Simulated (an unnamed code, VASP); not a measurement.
**One calculation of VO2, two programs**

File run.py:

```python
from ase.calculators.vasp import Vasp
from ase.dft.bandgap import bandgap
from ase.io import read

atoms = read('VO2.cif')
atoms.set_initial_magnetic_moments([2.0, 0.0, 0.0])
calc = Vasp(
    directory='calc',
    xc='rpbe',
    pp='PBE',
    setups='recommended',
    pp_version='54',
    prec='Accurate',
    encut=520,
    ediff=1e-06,
    ismear=0,
    sigma=0.02,
    lreal=False,
    lasph=True,
    nelm=150,
    algo='Normal',
    isif=2,
    lwave=False,
    lcharg=False,
    ispin=2,
    lorbit=11,
    lmaxmix=4,
    kpts=[10, 10, 6],
    gamma=True,
)
atoms.calc = calc

print('energy (eV):', atoms.get_potential_energy())
print('free energy (eV):', atoms.get_potential_energy(force_consistent=True))
print('forces (eV/A):')
print(atoms.get_forces())
print('stress (eV/A^3, Voigt):', atoms.get_stress())
print('Fermi level (eV):', calc.get_fermi_level())
print('moment (muB):', atoms.get_magnetic_moment())
print('site moments (muB):', atoms.get_magnetic_moments())
gap, top, bottom = bandgap(calc)
print('band gap (eV):', gap, 'from (spin, k, band)', top, 'to', bottom)
```

File VO2.cif:

```cif
data_VO2
_cell_length_a 2.94320243
_cell_length_b 2.94320243
_cell_length_c 5.04802259
_cell_angle_alpha 105.22231732
_cell_angle_beta 105.22231732
_cell_angle_gamma 62.80730685
_space_group_name_H-M_alt 'P1'
_space_group_name_Hall 'P 1'
_space_group_IT_number 1
loop_
_space_group_symop_operation_xyz
'x,y,z'
loop_
_atom_site_label
_atom_site_type_symbol
_atom_site_symmetry_multiplicity
_atom_site_Wyckoff_symbol
_atom_site_fract_x
_atom_site_fract_y
_atom_site_fract_z
_atom_site_occupancy
V1 V 1 a 0.0000000000 0.0000000000 0.0000000000 1
O1 O 1 a 0.2616710000 0.2616710000 0.7989200000 1
O2 O 1 a 0.7383290000 0.7383290000 0.2010800000 1
```

Contents of input.yaml:

```yaml
crystal:
  lattice:
    - [2.512075, -1.533597, 0.0]
    - [2.512075, 1.533597, 0.0]
    - [-1.552908, 0.0, 4.803229]
  atoms:
    - { symbol: V, position: [0.0, 0.0, 0.0], spin: 2.0 }
    - { symbol: O, position: [0.261671, 0.261671, 0.79892] }
    - { symbol: O, position: [0.738329, 0.738329, 0.20108] }
hamiltonian:
  xc: rpbe
  pseudopotentials: { kind: paw }
magnetization:
  spin_polarized: true
kpoints:
  mp_grid: { grid: [10, 10, 6] }
scf:
  occupations: { method: gaussian, width: 0.02 }
output:
  forces: true
  stress: true
  eigenvalues: true
```

The cell comes from a database or a generator and needn't be the stable form of this composition.

Alike in both runs: task single point; functional RPBE; k mesh 10 × 10 × 6; occupations gaussian, width 0.02 eV; collinear spin, ferromagnetic start.

|  | VASP | unnamed code |
| --- | --- | --- |
| version | VASP 6.6.1 | unnamed code |
| potentials or method | VASP PAW PBE potentials, release 54 (V_sv, O) | unnamed-code PAW |
| plane-wave cutoff (eV) | 520 | 420 |
| valence electrons in the cell | 25 | 25 |

The unnamed code gave:

| Item | Value |
| --- | --- |
| gap on the k mesh at the Fermi level (eV) | none |
| pressure (GPa) | -3.1 |
| largest component of the traceless stress (GPa) | 3.22 |
| rms of the force components (eV/Å) | 0.151 |
| net moment per atom (μB) | 0.33 |
| size of the moment on the site where the two differ most (μB) | 0.83 |

Question: Which values does VASP return?

Answer: gap on the k mesh at the Fermi level (eV): none; pressure (GPa): -2.4; largest component of the traceless stress (GPa): 2.82; rms of the force components (eV/Å): 0.129; net moment per atom (μB): 0.33; size of the moment on the site where the two differ most (μB): 1.05.

Site moments also hang on the region over which each program counts them. A gap of «none» marks a metal or a gap that the smearing closes.

Caveats: semilocal functionals often make such compounds metallic where correlation or magnetic order opens a gap, which also shifts bond lengths; the PAW data sets were made with another functional, which shifts forces and pressure a little (VASP); the pressure holds a Pulay correction of +0.6 GPa for the finite cutoff (unnamed code); the PAW data sets come from PBE, with cores solved anew for the run's functional, which leaves a small shift of forces and pressure (unnamed code). With open d or f shells a metallic result of RPBE can be an artefact of self-interaction; +U or a hybrid may open a gap.

Time and hardware:

|  | VASP | unnamed code |
| --- | --- | --- |
| wall time | not given | 31 s |
| run on | 1 core | 2 threads |
| processor | Intel Xeon 6975P-C (Granite Rapids) | Intel Xeon at 2.5 GHz (Skylake/Cascade Lake) |
| launch command | `python run.py` | `dft run input.yaml --threads 2 --pin off --max-ram 5632MiB --backend cpu --events-out ev --progress --plain --runs-dir out` |

Each time is that of a single run on a host shared with other jobs, which can slow it. A run may also have computed things that aren't shown. The unnamed code was a development build. These times show the scale of the cost.
